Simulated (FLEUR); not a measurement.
# BiO (R3m) in FLEUR: notebook

Runs on BiO. Level: r2SCAN. Tasks: band structure, equation of state.

All numbers are computed with FLEUR MaX-R8.1 (later development tree); they aren't measurements. Logs are shortened: lines on timing, memory, paths and dates and some standing lists are left out, and cuts for length are marked.

## (1) Starting point

It takes space group R3m (No. 160, trigonal). Conventional cell: a = 4.000 Å, b = 4.000 Å, c = 9.367 Å, α = 90.00°, β = 90.00°, γ = 120.00°. Bi (site symmetry 3m) is surrounded by 4 O at 2.41 to 2.44 Å. Around O (site symmetry 3m) lie 4 Bi at 2.41 to 2.44 Å.

The cell comes from a database or a generator and needn't be the stable form of this composition.

## (2) Band structure, r2SCAN

Contents of inp.xml:

```xml
<?xml version="1.0" encoding="UTF-8" standalone="no"?>
<fleurInput fleurInputVersion="0.39">
   <comment>
      BiO                                                                                                 
   </comment>
   <calculationSetup>
      <cutoffs Kmax="4.34" Gmax="13.4" GmaxXC="13.4" numbands="0"/>
      <scfLoop itmax="80" minDistance="0.0001" maxIterBroyd="30" imix="Anderson" alpha="0.05" precondParam="0.0" spinf="2.0" sdNocoIR="T"/>
      <coreElectrons ctail="F" frcor="F" kcrel="0" coretail_lmax="0"/>
      <xcFunctional name="LibXC" relativisticCorrections="F">
         <LibXCName exchange="mgga_x_r2scan" correlation="mgga_c_r2scan"/>
         <AuxGGA exchange="117" correlation="130"/>
      </xcFunctional>
      <magnetism jspins="1"/>
      <soc l_soc="F" theta="0.0" phi="0.0" spav="F"/>
      <expertModes spex="0" secvar="F"/>
      <geometryOptimization l_f="F" forcealpha="1.0" forcemix="BFGS" epsdisp="0.00001" epsforce="0.00001"/>
      <ldaU l_linMix="F" mixParam="0.05" spinf="1.0"/>
   </calculationSetup>
   <cell>
      <bzIntegration valenceElectrons="27.0" mode="hist" fermiSmearingEnergy="0.00183747">
         <kPointListSelection listName="default-1"/>
         <!-- k-points included here -->
         <xi:include xmlns:xi="http://www.w3.org/2001/XInclude" href="kpts.xml"> </xi:include>
[... 34 lines left out ...]
            <stateOccupation state="(2p1/2)" spinUp="0.666667" spinDown="0.666667"/>
            <stateOccupation state="(2p3/2)" spinUp="1.333333" spinDown="1.333333"/>
         </electronConfig>
         <energyParameters s="2" p="2" d="3" f="4"/>
         <lo type="SCLO" l="0" n="2" eDeriv="2"/>
         <lo type="SCLO" l="1" n="2" eDeriv="2"/>
         <lo type="SCLO" l="2" n="3" eDeriv="2"/>
      </species>
   </atomSpecies>
   <atomGroups>
      <atomGroup species="Bismuth (Bi)">
         <relPos label="                   1">.0072720000 .0072720000 .0072720000</relPos>
         <force calculate="T" relaxXYZ="TTT"/>
      </atomGroup>
      <atomGroup species="Oxygen (O)">
         <relPos label="                   2">.2677280000 .2677280000 .2677280000</relPos>
         <force calculate="T" relaxXYZ="TTT"/>
      </atomGroup>
   </atomGroups>
   <output dos="F" band="F" slice="F">
      <checks vchk="F" cdinf="F"/>
      <bandDOS minEnergy="-.5*Htr" maxEnergy="0.5*Htr" sigma="0.015" storeEVData="T"/>
      <vacuumDOS vacdos="F" integ="F" star="F" nstars="0" locx1="0.0" locy1="0.0" locx2="0.0" locy2="0.0" nstm="0" tworkf="0.0"/>
      <unfoldingBand unfoldBand="F" supercellX="1" supercellY="1" supercellZ="1"/>
      <plotting iplot="0" polar="F">
         <plot TwoD="T" vec1="  1.0  0.0  0.0" vec2="  0.0  1.0  0.0" vec3="  0.0  0.0  1.0" zero="  0.0  0.0  0.0" file="plot"/>
      </plotting>
      <chargeDensitySlicing numkpt="0" minEigenval="0.0" maxEigenval="0.0" nnne="0" pallst="F"/>
      <specialOutput eonly="F"/>
      <moessbauerParams electricFieldGradient="T" isomerShift="T" coreHyperfine="T" valenceHyperfine="T"/>
      <magneticCircularDichroism mcd="F" energyLo="-10.0" energyUp="0.0"/>
   </output>
  <!-- We include the file relax.xml here to enable relaxations (see documentation) -->
  <xi:include xmlns:xi="http://www.w3.org/2001/XInclude" href="relax.xml"> <xi:fallback/> </xi:include>
</fleurInput>
```

Contents of crystal.txt:

```
BiO
&input cartesian=F /
1.9998985427  1.1546419620  3.1223286876
-1.9998985427  1.1546419620  3.1223286876
0.0000000000  -2.3092839240  3.1223286876
1.8897261246
1.0 1.0 1.0

2
83 0.0072720000  0.0072720000  0.0072720000
8 0.2677280000  0.2677280000  0.2677280000

&kpt div1=8 div2=8 div3=8 gamma=T /
```

Contents of inp.xml (bands):

```
<?xml version="1.0" encoding="UTF-8" standalone="no"?>
<fleurInput fleurInputVersion="0.39">
   <comment>
      BiO                                                                                                 
   </comment>
   <calculationSetup>
      <cutoffs Kmax="4.34" Gmax="13.4" GmaxXC="13.4" numbands="0"/>
      <scfLoop itmax="80" minDistance="0.0001" maxIterBroyd="30" imix="Anderson" alpha="0.05" precondParam="0.0" spinf="2.0" sdNocoIR="T"/>
      <coreElectrons ctail="F" frcor="F" kcrel="0" coretail_lmax="0"/>
      <xcFunctional name="LibXC" relativisticCorrections="F">
         <LibXCName exchange="mgga_x_r2scan" correlation="mgga_c_r2scan"/>
         <AuxGGA exchange="117" correlation="130"/>
      </xcFunctional>
      <magnetism jspins="1"/>
      <soc l_soc="F" theta="0.0" phi="0.0" spav="F"/>
      <expertModes spex="0" secvar="F"/>
      <geometryOptimization l_f="F" forcealpha="1.0" forcemix="BFGS" epsdisp="0.00001" epsforce="0.00001"/>
      <ldaU l_linMix="F" mixParam="0.05" spinf="1.0"/>
   </calculationSetup>
   <cell>
      <bzIntegration valenceElectrons="27.0" mode="hist" fermiSmearingEnergy="0.00183747">
         <kPointListSelection listName="path-1"/>
         <!-- k-points included here -->
         <xi:include xmlns:xi="http://www.w3.org/2001/XInclude" href="kpts.xml"> </xi:include>
      </bzIntegration>
      <!-- symmetry operations included here -->
[... 33 lines left out ...]
            <stateOccupation state="(2p3/2)" spinUp="1.333333" spinDown="1.333333"/>
         </electronConfig>
         <energyParameters s="2" p="2" d="3" f="4"/>
         <lo type="SCLO" l="0" n="2" eDeriv="2"/>
         <lo type="SCLO" l="1" n="2" eDeriv="2"/>
         <lo type="SCLO" l="2" n="3" eDeriv="2"/>
      </species>
   </atomSpecies>
   <atomGroups>
      <atomGroup species="Bismuth (Bi)">
         <relPos label="                   1">.0072720000 .0072720000 .0072720000</relPos>
         <force calculate="T" relaxXYZ="TTT"/>
      </atomGroup>
      <atomGroup species="Oxygen (O)">
         <relPos label="                   2">.2677280000 .2677280000 .2677280000</relPos>
         <force calculate="T" relaxXYZ="TTT"/>
      </atomGroup>
   </atomGroups>
   <output dos="F" band="T" slice="F">
      <checks vchk="F" cdinf="F"/>
      <bandDOS minEnergy="-.5*Htr" maxEnergy="0.5*Htr" sigma="0.015" storeEVData="T"/>
      <vacuumDOS vacdos="F" integ="F" star="F" nstars="0" locx1="0.0" locy1="0.0" locx2="0.0" locy2="0.0" nstm="0" tworkf="0.0"/>
      <unfoldingBand unfoldBand="F" supercellX="1" supercellY="1" supercellZ="1"/>
      <plotting iplot="0" polar="F">
         <plot TwoD="T" vec1="  1.0  0.0  0.0" vec2="  0.0  1.0  0.0" vec3="  0.0  0.0  1.0" zero="  0.0  0.0  0.0" file="plot"/>
      </plotting>
      <chargeDensitySlicing numkpt="0" minEigenval="0.0" maxEigenval="0.0" nnne="0" pallst="F"/>
      <specialOutput eonly="F"/>
      <moessbauerParams electricFieldGradient="T" isomerShift="T" coreHyperfine="T" valenceHyperfine="T"/>
      <magneticCircularDichroism mcd="F" energyLo="-10.0" energyUp="0.0"/>
   </output>
  <!-- We include the file relax.xml here to enable relaxations (see documentation) -->
  <xi:include xmlns:xi="http://www.w3.org/2001/XInclude" href="relax.xml"> <xi:fallback/> </xi:include>
</fleurInput>
```

Potentials or basis: all-electron, FLAPW.

Command:

```sh
$ inpgen -f crystal.txt -profile fastHighL
$ # inp.xml edited to the form shown
$ fleur_MPI
$ fleur_MPI   # second run, on inp.xml (bands)
```

What it wrote:

```text
Welcome to FLEUR        (www.flapw.de)
      MaX-Release 8.1          (www.max-centre.eu)
 func_ids         498         497         498         497
 MetaGGA potential functional detected - V_tau will be computed
 Auxiliary Potential for radial basis: exchange=         117  correlation=         130
The functional 'Re-regularized SCAN exchange by Furness et al' is an exchange functional, it belongs to the 'MGGA' family and is defined in the reference(s):
[1] J. W. Furness, A. D. Kaplan, J. Ning, J. P. Perdew, and J. Sun.,  J. Phys. Chem. Lett. 11, 8208-8215 (2020)
[2] J. W. Furness, A. D. Kaplan, J. Ning, J. P. Perdew, and J. Sun.,  J. Phys. Chem. Lett. 11, 9248-9248 (2020)
The functional 'Re-regularized SCAN correlation by Furness et al' is a correlation functional, it belongs to the 'MGGA' family and is defined in the reference(s):
[1] J. W. Furness, A. D. Kaplan, J. Ning, J. P. Perdew, and J. Sun.,  J. Phys. Chem. Lett. 11, 8208-8215 (2020)
[2] J. W. Furness, A. D. Kaplan, J. Ning, J. P. Perdew, and J. Sun.,  J. Phys. Chem. Lett. 11, 9248-9248 (2020)
 Using same functional for VXC and EXC

 ========== k-point set info ==========
 Selected k-point list: default-1
 k-point list type: mesh
 8 x 8 x 8
 Number of k points: 65

 ------------Calculation Setup---------------------------
 Number of MPI-tasks      :            1
 Number of PE/node        :            1
 Number of OMP-threads    :            1
 Most efficient MPI parallelization for:
           1           5          13          65
 Additional eigenvalue parallelization possible
 Number of basis functions:          484
 Approximate size of matrices (H+S) per k-point:         0.007 GB
 --------------------------------------------------------
The functional 'Hammer, Hansen, and Norskov' is an exchange functional, it belongs to the 'GGA' family and is defined in the reference(s):
[1] B. Hammer, L. B. Hansen, and J. K. Nørskov.,  Phys. Rev. B 59, 7413 (1999)
The functional 'Perdew, Burke & Ernzerhof' is a correlation functional, it belongs to the 'GGA' family and is defined in the reference(s):
[1] J. P. Perdew, K. Burke, and M. Ernzerhof.,  Phys. Rev. Lett. 77, 3865 (1996)
[2] J. P. Perdew, K. Burke, and M. Ernzerhof.,  Phys. Rev. Lett. 78, 1396 (1997)
 Using same functional for VXC and EXC
 Using auxiliary GGA potential for the first iteration of MetaGGA calculation.
 Reset of history
 Reset of history
 Iteration:     1   Distance:      51.24953260 me/bohr^3
The functional 'Hammer, Hansen, and Norskov' is an exchange functional, it belongs to the 'GGA' family and is defined in the reference(s):
[1] B. Hammer, L. B. Hansen, and J. K. Nørskov.,  Phys. Rev. B 59, 7413 (1999)
The functional 'Perdew, Burke & Ernzerhof' is a correlation functional, it belongs to the 'GGA' family and is defined in the reference(s):
[1] J. P. Perdew, K. Burke, and M. Ernzerhof.,  Phys. Rev. Lett. 77, 3865 (1996)
[2] J. P. Perdew, K. Burke, and M. Ernzerhof.,  Phys. Rev. Lett. 78, 1396 (1997)
 Using same functional for VXC and EXC
 Iteration:     2   Distance:      47.49389206 me/bohr^3
The functional 'Hammer, Hansen, and Norskov' is an exchange functional, it belongs to the 'GGA' family and is defined in the reference(s):
[1] B. Hammer, L. B. Hansen, and J. K. Nørskov.,  Phys. Rev. B 59, 7413 (1999)
The functional 'Perdew, Burke & Ernzerhof' is a correlation functional, it belongs to the 'GGA' family and is defined in the reference(s):
[1] J. P. Perdew, K. Burke, and M. Ernzerhof.,  Phys. Rev. Lett. 77, 3865 (1996)
[2] J. P. Perdew, K. Burke, and M. Ernzerhof.,  Phys. Rev. Lett. 78, 1396 (1997)
 Using same functional for VXC and EXC
 Iteration:     3   Distance:      44.23550130 me/bohr^3
The functional 'Hammer, Hansen, and Norskov' is an exchange functional, it belongs to the 'GGA' family and is defined in the reference(s):
[1] B. Hammer, L. B. Hansen, and J. K. Nørskov.,  Phys. Rev. B 59, 7413 (1999)
The functional 'Perdew, Burke & Ernzerhof' is a correlation functional, it belongs to the 'GGA' family and is defined in the reference(s):
[1] J. P. Perdew, K. Burke, and M. Ernzerhof.,  Phys. Rev. Lett. 77, 3865 (1996)
[2] J. P. Perdew, K. Burke, and M. Ernzerhof.,  Phys. Rev. Lett. 78, 1396 (1997)
 Using same functional for VXC and EXC
 Iteration:     4   Distance:      28.93459090 me/bohr^3
The functional 'Hammer, Hansen, and Norskov' is an exchange functional, it belongs to the 'GGA' family and is defined in the reference(s):
[1] B. Hammer, L. B. Hansen, and J. K. Nørskov.,  Phys. Rev. B 59, 7413 (1999)
The functional 'Perdew, Burke & Ernzerhof' is a correlation functional, it belongs to the 'GGA' family and is defined in the reference(s):
[1] J. P. Perdew, K. Burke, and M. Ernzerhof.,  Phys. Rev. Lett. 77, 3865 (1996)
[2] J. P. Perdew, K. Burke, and M. Ernzerhof.,  Phys. Rev. Lett. 78, 1396 (1997)
 Using same functional for VXC and EXC
 Iteration:     5   Distance:      23.64807353 me/bohr^3
The functional 'Hammer, Hansen, and Norskov' is an exchange functional, it belongs to the 'GGA' family and is defined in the reference(s):
[1] B. Hammer, L. B. Hansen, and J. K. Nørskov.,  Phys. Rev. B 59, 7413 (1999)
The functional 'Perdew, Burke & Ernzerhof' is a correlation functional, it belongs to the 'GGA' family and is defined in the reference(s):
[1] J. P. Perdew, K. Burke, and M. Ernzerhof.,  Phys. Rev. Lett. 77, 3865 (1996)
[2] J. P. Perdew, K. Burke, and M. Ernzerhof.,  Phys. Rev. Lett. 78, 1396 (1997)
 Using same functional for VXC and EXC
 Iteration:     6   Distance:       1.20896362 me/bohr^3
The functional 'Hammer, Hansen, and Norskov' is an exchange functional, it belongs to the 'GGA' family and is defined in the reference(s):
[1] B. Hammer, L. B. Hansen, and J. K. Nørskov.,  Phys. Rev. B 59, 7413 (1999)
The functional 'Perdew, Burke & Ernzerhof' is a correlation functional, it belongs to the 'GGA' family and is defined in the reference(s):
[1] J. P. Perdew, K. Burke, and M. Ernzerhof.,  Phys. Rev. Lett. 77, 3865 (1996)
[2] J. P. Perdew, K. Burke, and M. Ernzerhof.,  Phys. Rev. Lett. 78, 1396 (1997)
 Using same functional for VXC and EXC
[... 89 lines left out ...]
[2] J. P. Perdew, K. Burke, and M. Ernzerhof.,  Phys. Rev. Lett. 78, 1396 (1997)
 Using same functional for VXC and EXC
 Iteration:    20   Distance:       0.00162701 me/bohr^3
The functional 'Hammer, Hansen, and Norskov' is an exchange functional, it belongs to the 'GGA' family and is defined in the reference(s):
[1] B. Hammer, L. B. Hansen, and J. K. Nørskov.,  Phys. Rev. B 59, 7413 (1999)
The functional 'Perdew, Burke & Ernzerhof' is a correlation functional, it belongs to the 'GGA' family and is defined in the reference(s):
[1] J. P. Perdew, K. Burke, and M. Ernzerhof.,  Phys. Rev. Lett. 77, 3865 (1996)
[2] J. P. Perdew, K. Burke, and M. Ernzerhof.,  Phys. Rev. Lett. 78, 1396 (1997)
 Using same functional for VXC and EXC
 Iteration:    21   Distance:       0.00072724 me/bohr^3
The functional 'Hammer, Hansen, and Norskov' is an exchange functional, it belongs to the 'GGA' family and is defined in the reference(s):
[1] B. Hammer, L. B. Hansen, and J. K. Nørskov.,  Phys. Rev. B 59, 7413 (1999)
The functional 'Perdew, Burke & Ernzerhof' is a correlation functional, it belongs to the 'GGA' family and is defined in the reference(s):
[1] J. P. Perdew, K. Burke, and M. Ernzerhof.,  Phys. Rev. Lett. 77, 3865 (1996)
[2] J. P. Perdew, K. Burke, and M. Ernzerhof.,  Phys. Rev. Lett. 78, 1396 (1997)
 Using same functional for VXC and EXC
 Iteration:    22   Distance:       0.00029770 me/bohr^3
The functional 'Hammer, Hansen, and Norskov' is an exchange functional, it belongs to the 'GGA' family and is defined in the reference(s):
[1] B. Hammer, L. B. Hansen, and J. K. Nørskov.,  Phys. Rev. B 59, 7413 (1999)
The functional 'Perdew, Burke & Ernzerhof' is a correlation functional, it belongs to the 'GGA' family and is defined in the reference(s):
[1] J. P. Perdew, K. Burke, and M. Ernzerhof.,  Phys. Rev. Lett. 77, 3865 (1996)
[2] J. P. Perdew, K. Burke, and M. Ernzerhof.,  Phys. Rev. Lett. 78, 1396 (1997)
 Using same functional for VXC and EXC
 Iteration:    23   Distance:       0.00029369 me/bohr^3
The functional 'Hammer, Hansen, and Norskov' is an exchange functional, it belongs to the 'GGA' family and is defined in the reference(s):
[1] B. Hammer, L. B. Hansen, and J. K. Nørskov.,  Phys. Rev. B 59, 7413 (1999)
The functional 'Perdew, Burke & Ernzerhof' is a correlation functional, it belongs to the 'GGA' family and is defined in the reference(s):
[1] J. P. Perdew, K. Burke, and M. Ernzerhof.,  Phys. Rev. Lett. 77, 3865 (1996)
[2] J. P. Perdew, K. Burke, and M. Ernzerhof.,  Phys. Rev. Lett. 78, 1396 (1997)
 Using same functional for VXC and EXC
 Iteration:    24   Distance:       0.00002901 me/bohr^3

 ********************************************************************
 Run finished successfully
 Stop message:
   all done
 ********************************************************************
```

It took 4.2 min on 1 thread of Arm Neoverse V1, shared host; peak memory 0.14 GiB.

What came out:

| Property | Result |
| --- | --- |
| Free energy | -589238.6111 eV |
| Band gap along the path | none (metal or under the smearing width) |
| Valence electrons inside the program's atomic spheres | Bi 18.37; O 5.23 (radii Bi 2.55, O 1.66 bohr) |

Levels at the corners of the path, in eV from the Fermi level:
| point | band 9 | band 10 | band 11 | band 12 | band 13 | band 14 | band 15 | band 16 | band 17 | band 18 |
| --- | --- | --- | --- | --- | --- | --- | --- | --- | --- | --- |
| Γ | -20.93 | -10.80 | -4.70 | -4.70 | -4.44 | 2.19 | 2.19 | 2.48 | 5.61 | 10.45 |
| L | -20.25 | -11.94 | -5.23 | -4.96 | -4.85 | 0.16 | 2.59 | 2.94 | 6.90 | 9.52 |
| B1 | -20.02 | -11.91 | -6.37 | -6.23 | -2.62 | 0.04 | 0.65 | 3.04 | 6.43 | 10.44 |
| B | -20.02 | -11.91 | -6.37 | -6.23 | -2.62 | 0.04 | 0.65 | 3.04 | 6.43 | 10.44 |
| Z | -20.21 | -11.52 | -5.41 | -5.23 | -5.23 | 0.36 | 2.39 | 2.39 | 6.57 | 10.21 |
| Γ | -20.93 | -10.80 | -4.70 | -4.70 | -4.44 | 2.19 | 2.19 | 2.48 | 5.61 | 10.45 |
| X | -20.04 | -11.97 | -6.64 | -5.57 | -2.75 | -0.96 | 1.91 | 3.20 | 5.67 | 10.25 |
| Q | -20.04 | -11.97 | -6.64 | -5.57 | -2.75 | -0.96 | 1.91 | 3.20 | 5.67 | 10.25 |
| F | -20.03 | -11.96 | -6.09 | -5.80 | -2.96 | -2.06 | 3.32 | 3.33 | 4.76 | 8.94 |
| P1 | -20.04 | -11.86 | -6.51 | -5.80 | -3.09 | -0.62 | 1.66 | 3.13 | 5.93 | 10.61 |
| Z | -20.21 | -11.52 | -5.41 | -5.23 | -5.23 | 0.36 | 2.39 | 2.39 | 6.57 | 10.21 |
| L | -20.25 | -11.94 | -5.23 | -4.96 | -4.85 | 0.16 | 2.59 | 2.94 | 6.90 | 9.52 |
| P | -20.04 | -11.86 | -6.51 | -5.80 | -3.09 | -0.62 | 1.66 | 3.13 | 5.93 | 10.61 |

Core levels (eV from the Fermi level):
```
atom                                                                                                                                                                                                                                                     levels
1 Bi  1s1/2 -90524.2, 2s1/2 -16247.8, 2p1/2 -15606.9, 2p3/2 -13286.8, 3s1/2 -3919.5, 3p1/2 -3630.7, 3p3/2 -3111.2, 4s1/2 -897.6, 3d3/2 -2639.7, 3d5/2 -2529.6, 4p1/2 -772.1, 4p3/2 -644.1, 5s1/2 -154.3, 4d3/2 -440.5, 4d5/2 -416.6, 4f5/2 -152.4, 4f7/2 -146.9
 2 O                                                                                                                                                                                                                                               1s1/2 -507.3
```

Caveat: the meta-GGA is that of a development version, with a GGA for the radial functions and cores and without core tails; spin-orbit coupling is left out, which moves the levels of the heavy elements; an odd number of electrons without spin polarisation forces a metal; a magnetic or distorted state may lie lower.

[end of part 1 of 2]
